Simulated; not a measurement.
Input and command of a calculation (plane waves; scalar-relativistic PAW potentials unless the input names others):

```yaml
crystal:
  lattice:
    - [1.9097517151, 1.1025956668, 6.3696280254]
    - [-1.9097517151, 1.1025956668, 6.3696280254]
    - [0.0, -2.2051913336, 6.3696280254]
  atoms:
    - { symbol: "Y", position: [0.2408306416, 0.2408306416, 0.2408306416] }
    - { symbol: "Y", position: [0.7591693584, 0.7591693584, 0.7591693584] }
    - { symbol: O, position: [0.1218099446, 0.1218099446, 0.1218099446] }
    - { symbol: O, position: [0.8781900554, 0.8781900554, 0.8781900554] }
    - { symbol: F, position: [0.3598794979, 0.3598794979, 0.4009440368] }
    - { symbol: F, position: [0.6197307745, 0.6197307745, 0.6607953134] }
basis:
  ecutwfc: 420
kpoints:
  mp_grid: { grid: [6, 6, 6] }
hamiltonian:
  xc: pbe
  pseudopotentials: { kind: nc, accuracy: standard }
scf:
  occupations: { method: gaussian, width: 0.05 }
  convergence: { dr2_threshold: 0.0001 }
  lower_state_search: light
output:
  forces: true
  eigenvalues: true
  stress: true
```

```bash
dft run input.yaml --threads 1 --pin off --max-ram 2560MiB --backend cpu --events-out ev --progress --plain --runs-dir out
```

Abridged log:
```
Warning: basis.ecutwfc = 420 eV is below the records' recommended 1142.878222 eV, and the density's cutoff is lower with it unless basis.ecutrho_ratio is high enough to keep the records' density cutoff: compare with a run at a higher cutoff
Warning: scf.convergence.dr2_threshold = 1e-4 eV is looser than this run's default, which is 1e-7 eV or tighter. The error in the forces grows as the threshold's square root, so leave the key out unless less accurate forces are enough
Warning: output.stress: scf.convergence.dr2_threshold = 1e-4 eV is looser than the 6e-10 eV advised for a printed stress (1e-10 eV for each atom of the cell: 6). ...
Basis set: ecut = 420 eV, 1563 PW (Γ), FFT grids on a1−a3, a2−a3, a3, exchange–correlation on 54×54×96 points (8 copies of the dense FFT grid, shifted against one another)
Bands: 30, of which v1, the nominal top of the filled ones, is band 24 counted from 1 (23 counted from 0)
Symmetry: 2 space group operations
k-points: 68 of 216 (time reversal used)
SCF iter   1: F=—  HF=-4451.028224 eV  |F-HF|=—  |Δ(HF+E_count)|=         —  Δρ=3.91e-1  dr2=1.42e2  ethr=3.10e-3  ⟨swp⟩=7.7  Hψ=9342  notcnv=0
SCF iter   2: F=—  HF=-4433.488713 eV  |F-HF|=—  |Δ(HF+E_count)|=    1.75e1  Δρ=1.46e-1  dr2=9.50e0  ethr=3.10e-3  ⟨swp⟩=5.3  Hψ=7093  notcnv=0  defer=90
SCF iter   3: F=—  HF=-4431.106533 eV  |F-HF|=—  |Δ(HF+E_count)|=    2.38e0  Δρ=6.77e-2  dr2=1.80e0  ethr=3.10e-3  ⟨swp⟩=2.5  Hψ=4349  notcnv=0  defer=68
automatic band count: iteration 3 solves 29 bands in place of 30: the levels show a gap, and the empty bands left out lie too high to hold charge; the band table lists the bands solved (type scf.n_extra_bands for more)
SCF iter   4: F=—  HF=-4430.804594 eV  |F-HF|=—  |Δ(HF+E_count)|=   3.02e-1  Δρ=1.91e-2  dr2=2.58e-1  ethr=3.10e-3  ⟨swp⟩=2.4  Hψ=4313  notcnv=0
automatic band count: iteration 4 solves 28 bands in place of 29: the levels show a gap, and the empty bands left out lie too high to hold charge; the band table lists the bands solved (type scf.n_extra_bands for more)
SCF iter   5: F=—  HF=-4430.767506 eV  |F-HF|=—  |Δ(HF+E_count)|=   3.71e-2  Δρ=7.92e-3  dr2=8.15e-2  ethr=5.37e-4  ⟨swp⟩=2.5  Hψ=3598  notcnv=0
SCF iter   6: F=—  HF=-4430.756809 eV  |F-HF|=—  |Δ(HF+E_count)|=   1.07e-2  Δρ=4.03e-3  dr2=2.16e-2  ethr=1.70e-4  ⟨swp⟩=2.1  Hψ=2635  notcnv=0  defer=1
SCF iter   7: F=—  HF=-4430.753055 eV  |F-HF|=—  |Δ(HF+E_count)|=   3.75e-3  Δρ=7.99e-4  dr2=6.95e-4  ethr=4.50e-5  ⟨swp⟩=2.1  Hψ=3432  notcnv=0
SCF iter   8: F=-4430.752923 eV  HF=-4430.752973 eV  |F-HF|=5.00e-5  |Δ(HF+E_count)|=   8.22e-5  Δρ=2.41e-4  dr2=6.95e-5  ethr=2.08e-7  ⟨swp⟩=8.3  Hψ=12604  notcnv=0
SCF 1 converged in 8 iterations: F = -4430.752923 eV  dr2 = 6.95e-5
SCF converged after 8 iterations
Free energy (F): -4430.752923 eV
Harris-Foulkes:  -4430.752973 eV  (|F-HF|=5.00e-5)
Internal energy: -4430.752923 eV  (E = F + TS)
E sigma→0 (E₀):  -4430.752923 eV
Fermi energy:    10.842096 eV
--- Forces (eV/Å), atoms counted from 1 ---
  atom   1  Y      0.00000000    -0.18095466     0.33299409
  atom   2  Y      0.00000000    -0.19757087    -0.14153265
  atom   3  O      0.00000000    -0.37337910     0.36808771
  atom   4  O      0.00000000    -0.20776036     0.31534992
  atom   5  F      0.00000000     0.57555228    -0.16418495
  atom   6  F      0.00000000     0.38363842    -0.70912340
--- Stress (GPa, compression-positive) ---
        3.780984       0.000000       0.000000
        0.000000       4.038676      -0.476735
        0.000000      -0.476735       3.353382
  P = ⅓ Tr σ = 3.7243 GPa (37.243 kbar)
```

Apart from outputs and empty bands, the input differs from a reference run on usual settings in hamiltonian.pseudopotentials: not typed → {"kind": "nc", "accuracy": "standard"}; scf.convergence.dr2_threshold: not typed → 0.0001; scf.lower_state_search: not typed → "light". The reference, at the same geometry (not necessarily relaxed), gave pressure 0.35 GPa, largest force 0.479 eV/Å, gap on the mesh 4.96 eV. This run converged in 8 SCF iterations (reference: 7) with a total energy on another zero, pressure 3.72 GPa, largest force 0.806 eV/Å, gap on the mesh 4.90 eV. Its SCF threshold and cutoff are looser than usual. The Hamiltonian differs as well, so the change in the result can't be put down to that alone.

Time: 4.4 s on 1 thread of AMD EPYC 9R45 96-Core Processor (Zen 5) (shared host), peak memory 0.38 GiB.